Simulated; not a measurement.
How far is PAW off for MgPd?

```
Mg Pd
1.0
     3.16000    0.00000    0.00000
     0.00000    3.16000    0.00000
     0.00000    0.00000    3.16000
Mg Pd
1 1
Direct
  0.00000 0.00000 0.00000
  0.50000 0.50000 0.50000
```

Atoms are numbered in the order listed.

The cell is COD entry 1538006, as deposited and not checked against the literature; nothing was relaxed.

Spin polarisation is left out, and whether a magnetic state lies lower isn't shown here.

Methods: DFT, PBEsol, PAW with the program's default frozen-core files, scalar-relativistic; DFT, PBEsol, all-electron PAW with datasets made for the crystal, scalar-relativistic; DFT, PBEsol, all-electron LAPW, scalar-relativistic.

For PAW: a Γ-centred 12×12×12 k mesh, Fermi–Dirac smearing of 0.03 eV, cutoff 420 eV, no spin polarisation; the PAW files were made with PBE, and the program remakes their frozen cores for this functional. The crystal-made all-electron datasets (AE datasets) take a cutoff of 260 eV at this cell. LAPW targets a basis error of 1 meV/atom. The runs share mesh, smearing and spin set-up. Plane-wave (PAW) pressures include the program's estimate of the Pulay term.

Stress and pressure are positive in compression.

Levels count from the Fermi level.

```
                      quantity     PAW  AE datasets    LAPW
                pressure (GPa)   -1.77        -1.80   -1.80
highest filled level at X (eV)  -0.271       -0.271  -0.271
  lowest empty level at X (eV)   8.534        8.524   8.524
highest filled level at R (eV)  -1.281       -1.280  -1.280
  lowest empty level at R (eV)   3.429        3.426   3.427
highest filled level at M (eV)  -0.242       -0.241  -0.242
  lowest empty level at M (eV)   2.651        2.651   2.651
```

Run times: 3 timed runs behind this (inputs of 2 atoms) took 8.4 to 13 s of wall time each, on one thread of Arm Neoverse V2. Launch command: `dft run input.yaml --threads 1 --pin off --max-ram 3072MiB --backend cpu --events-out ev --progress --plain --runs-dir out`. The hosts were shared, so the times are rough. The program was a development build.
